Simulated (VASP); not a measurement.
A run of VASP 6.6.1 is set up as follows.

The input INCAR:

```
SYSTEM = WO3
PREC = Accurate
ENCUT = 520
EDIFF = 1E-6
ISMEAR = 0
SIGMA = 0.02
LREAL = .False.
LASPH = .True.
NELM = 100
ALGO = Normal
ISIF = 2
LWAVE = .False.
LCHARG = .True.
GGA = PS
LELF = .True.
```

The input KPOINTS:

```
regular mesh
0
Gamma
  4 4 5
  0 0 0
```

File POSCAR:

```
WO3
1.0
    5.3031000000      0.0000000000      0.0000000000
    0.0000000000      5.3031000000      0.0000000000
    0.0000000000      0.0000000000      3.9348000000
W O
2 6
Direct
    0.0000000000      0.5000000000      0.0664000000
    0.5000000000      0.0000000000      0.9336000000
    0.0000000000      0.5000000000      0.5060000000
    0.5000000000      0.0000000000      0.4940000000
    0.2500000000      0.2500000000      0.0000000000
    0.7500000000      0.2500000000      0.0000000000
    0.7500000000      0.7500000000      0.0000000000
    0.2500000000      0.7500000000      0.0000000000
```

Potentials or basis: VASP PAW PBE potentials, release 64 (W_sv, O).

Launch:

```bash
$ cat potpaw_PBE.64/W_sv/POTCAR potpaw_PBE.64/O/POTCAR > POTCAR
$ mpirun -np 1 vasp_std > vasp.out
```

(1) What does it give for the largest force?

(2) Estimate the pressure.

(3) What does it give for the band gap on the k mesh?

## Answers

(1) 1.402 eV/Å.

(2) 4.6 GPa.

(3) 0.54 eV, indirect (least direct gap 0.54 eV).

Caveat: the PAW data sets were made with another functional, which shifts forces and pressure a little; spin-orbit coupling is left out, which moves the levels of the heavy elements; an odd mesh through Γ misses points on the zone boundary, where band edges often lie; the cell was measured hot, at 1200 K.

Cost: the VASP run behind this (8 atoms in its input) took 52 s of wall time on one MPI rank of Intel Xeon 6975P-C (Granite Rapids). The host was shared, so the time is rough.
